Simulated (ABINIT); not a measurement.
# CuPd (P1) in ABINIT: reference runs

Reference runs on CuPd: the cell as given.

All numbers are computed with ABINIT 10.8.3 (patched build); they aren't measurements. Logs are shortened: lines on timing, memory, paths and dates and some standing lists are left out, and cuts for length are marked. The log counts tension as positive stress, the text compression.

## (1) The structure

The typed cell holds 2 atoms: a = 2.678 Å, b = 2.824 Å, c = 3.480 Å, α = 93.07°, β = 83.59°, γ = 85.34°.

## (2) Single point, PBE

run.abi reads:

```
pp_dirpath "./"
pseudos "Cu.GGA_PBE-JTH.xml, Pd.GGA_PBE-JTH.xml"

structure "poscar:POSCAR"
natom 2
chkprim 0
chksymtnons 0
tolsym 1.0e-6

ecut 26.0
pawecutdg 48.0
pawxcdev 0

kptopt 1
ngkpt 10 9 8
nshiftk 1
shiftk 0.0 0.0 0.0

ixc 11

nband 23
occopt 3
tsmear 0.00183747

nstep 100
tolvrs 1.0e-9

iomode 3
prtwf 0
prtden 0
prteig 0
prtebands 0
enunit 1
```

POSCAR reads:

```
CuPd
1.0
    2.6696380400      0.1145487000      0.1709563600
    0.1145487000      2.8200721900     -0.0867591400
    0.1709563600     -0.0867591400      3.4742897700
Cu Pd
1 1
Direct
    0.9977835000      0.0012433800      0.0014679500  Cu
    0.5022165000      0.4987566200      0.4985320500  Pd
```

Potentials or basis: JTH PAW PBE v2.0.

On the command line:

```bash
$ abinit run.abi > log 2>&1
```

run.abo:

```text
.Version 10.8.3 of ABINIT
 Symmetries : space group P1 (#  1); Bravais aP (primitive triclinic)
================================================================================
 Values of the parameters that define the memory need of the present run
     intxc =       0    ionmov =       0      iscf =      17    lmnmax =      18
     lnmax =       6     mgfft =      32  mpssoang =       3    mqgrid =    3001
     natom =       2  nloc_mem =       2    nspden =       1   nspinor =       1
    nsppol =       1      nsym =       1    n1xccc =       1    ntypat =       2
    occopt =       3   xclevel =       2
       mpw =        1128          nfft =       20736          nkpt =         362
 PAW method is used; the additional fine FFT grid is defined by:
   mgfftf=        45    nfftf =     51840
================================================================================
================================================================================

--------------------------------------------------------------------------------
------------- Echo of variables that govern the present computation ------------
--------------------------------------------------------------------------------
 -outvars: echo values of preprocessed input variables --------
            acell      1.0000000000E+00  1.0000000000E+00  1.0000000000E+00 Bohr
              amu      6.35460000E+01  1.06420000E+02
          chkprim           0
      chksymtnons           0
             ecut      2.60000000E+01 Hartree
           enunit           1
                       outvar_i_n : Printing only first  50 k-points.
              ixc          11
                       outvar_i_n : Printing only first  50 k-points.
         kptrlatt       10    0    0      0    9    0      0    0    8
          kptrlen      4.80247010E+01
            natom           2
            nband          23
            ngfft          24      27      32
          ngfftdg          32      36      45
             nkpt         362
            nstep         100
             nsym           1
           ntypat           2
                       prtocc : prtvol=0, do not print more k-points.
           occopt           3
        pawecutdg      4.80000000E+01 Hartree
         pawxcdev           0
           prtden           0
        prtebands           0
           prteig           0
            prtwf           0
            rprim      5.0448847509E+00  2.1646567108E-01  3.2306069988E-01
                       2.1646567108E-01  5.3291640944E+00 -1.6395101352E-01
                       3.2306069988E-01 -1.6395101352E-01  6.5654561473E+00
          spgroup           1
           tolsym      1.00000000E-06
           tolvrs      1.00000000E-09
           tsmear      1.83747000E-03 Hartree
            typat      1  2
           useylm           1
                       outvars : Printing only first  50 k-points.
           xangst      2.6641141702E+00  1.1767386609E-01  1.7556964432E-01
                       1.4830954198E+00  1.4208057089E+00  1.7746302107E+00
            xcart      5.0344461499E+00  2.2237137908E-01  3.3177854378E-01
                       2.8026441619E+00  2.6849336680E+00  3.3535650730E+00
[... 148 lines left out ...]
    2       0.010016990358     -0.009634101100     -0.020890787113

 cartesian coordinates (angstrom) at end:
    1      2.66411417023561     0.11767386608649     0.17556964431644
    2      1.48309541976439     1.42080570891351     1.77463021068356

 cartesian forces (hartree/bohr) at end:
    1      0.00231916899614    -0.00202156491460    -0.00332364317291
    2     -0.00231916899614     0.00202156491460     0.00332364317291
 frms,max,avg= 2.6148214E-03 3.3236432E-03   3.346E-05 -1.802E-05  2.078E-05 h/b

 cartesian forces (eV/Angstrom) at end:
    1      0.11925646468942    -0.10395304751681    -0.17090860362069
    2     -0.11925646468942     0.10395304751681     0.17090860362069
 frms,max,avg= 1.3445952E-01 1.7090860E-01   1.721E-03 -9.268E-04  1.069E-03 e/A
 length scales=  1.000000000000  1.000000000000  1.000000000000 bohr
              =  0.529177210544  0.529177210544  0.529177210544 angstroms
 Fermi (or HOMO) energy (eV) =   9.77972   Average Vxc (eV)= -12.39351
 Eigenvalues (   eV  ) for nkpt= 362  k points:
 kpt#   1, nband= 23, wtk=  0.00139, kpt=  0.0000  0.0000  0.0000 (reduced coord)
-102.19450  -74.27608  -59.64282  -59.53748  -59.51598  -40.05902  -39.90001  -39.86700
   1.65802    4.76158    4.96129    6.36983    7.07163    7.90477    8.05754    8.74535
   9.23999    9.41217    9.93940   14.25955   20.59465   21.61318   22.87709
 prteigrs : prtvol=0 or 1, do not print more k-points.

--- !EnergyTerms
iteration_state     : {dtset: 1, }
comment             : Components of total free energy in Hartree
kinetic             :  2.41844535397620E+01
hartree             :  5.70806851950776E+01
xc                  : -7.02777910309165E+00
Ewald energy        : -2.21962612763089E+02
psp_core            :  1.74464042465909E+01
local_psp           : -1.54532047617050E+02
PAW spherical_terms : -4.19699385848018E+01
internal            : -3.26780835086602E+02
'-kT*entropy'       : -4.26404355494713E-04
total_energy        : -3.26781261490957E+02
total_energy_eV     : -8.89217112437936E+03
...

--- !EnergyTermsDC
iteration_state     : {dtset: 1, }
comment             : '"Double-counting" decomposition of free energy'
band_energy         : -2.93572735363006E+01
Ewald energy        : -2.21962612763089E+02
psp_core            :  1.74464042465909E+01
xc_dc               : -5.56290672423851E+01
PAW spherical_terms : -3.72782913500471E+01
internal            : -3.26780840645231E+02
'-kT*entropy'       : -4.26404355494713E-04
total_energy_dc     : -3.26781267049587E+02
total_energy_dc_eV  : -8.89217127563737E+03
...

--- !EnergyTermsWithPAWCore
iteration_state     : {dtset: 1, }
comment             : 'Components of total free energy, including PAW core contributions'
Total energy        : -6.70101201413000E+03
Total energy DC     : -6.70101201968863E+03
Total energy (eV)   : -1.82343826155450E+05
Total energy DC (eV): -1.82343826306708E+05
...

 Cartesian components of stress tensor (hartree/bohr^3)
  sigma(1 1)= -5.36953987E-04  sigma(3 2)= -3.77978734E-04
  sigma(2 2)= -3.43399490E-04  sigma(3 1)=  4.79479163E-04
  sigma(3 3)= -4.96003965E-04  sigma(2 1)=  2.68728651E-04

-Cartesian components of stress tensor (GPa)         [Pressure=  1.3498E+01 GPa]
- sigma(1 1)= -1.57977317E+01  sigma(3 2)= -1.11205183E+01
- sigma(2 2)= -1.01031618E+01  sigma(3 1)=  1.41067640E+01
- sigma(3 3)= -1.45929405E+01  sigma(2 1)=  7.90626988E+00

== END DATASET(S) ==============================================================
================================================================================

 -outvars: echo values of variables after computation  --------
            acell      1.0000000000E+00  1.0000000000E+00  1.0000000000E+00 Bohr
           etotal     -3.2678126705E+02
            fcart      2.3191689961E-03 -2.0215649146E-03 -3.3236431729E-03
                      -2.3191689961E-03  2.0215649146E-03  3.3236431729E-03
            rprim      5.0448847509E+00  2.1646567108E-01  3.2306069988E-01
                       2.1646567108E-01  5.3291640944E+00 -1.6395101352E-01
                       3.2306069988E-01 -1.6395101352E-01  6.5654561473E+00
           strten     -5.3695398737E-04 -3.4339949048E-04 -4.9600396462E-04
                      -3.7797873355E-04  4.7947916306E-04  2.6872865119E-04
           xangst      2.6641141702E+00  1.1767386609E-01  1.7556964432E-01
                       1.4830954198E+00  1.4208057089E+00  1.7746302107E+00
             xred      9.9778350000E-01  1.2433800000E-03  1.4679500000E-03
                       5.0221650000E-01  4.9875662000E-01  4.9853205000E-01
 Calculation completed.
```

Run time: 9.7 min. Hardware: 1 thread of Arm Neoverse V1, shared host; peak memory 0.36 GiB.

What came out:

| Property | Result |
| --- | --- |
| Free energy | -8892.1713 eV |
| Pressure | 13.5 GPa |
| Largest force | 0.233 eV/Å |
| Band gap on the k mesh | none (metal or under the smearing width) |

Forces on the atoms (eV/Å):
```
Cu   0.119 -0.104 -0.171
Pd  -0.119  0.104  0.171
```

Caveat: the atomic spheres overlap.
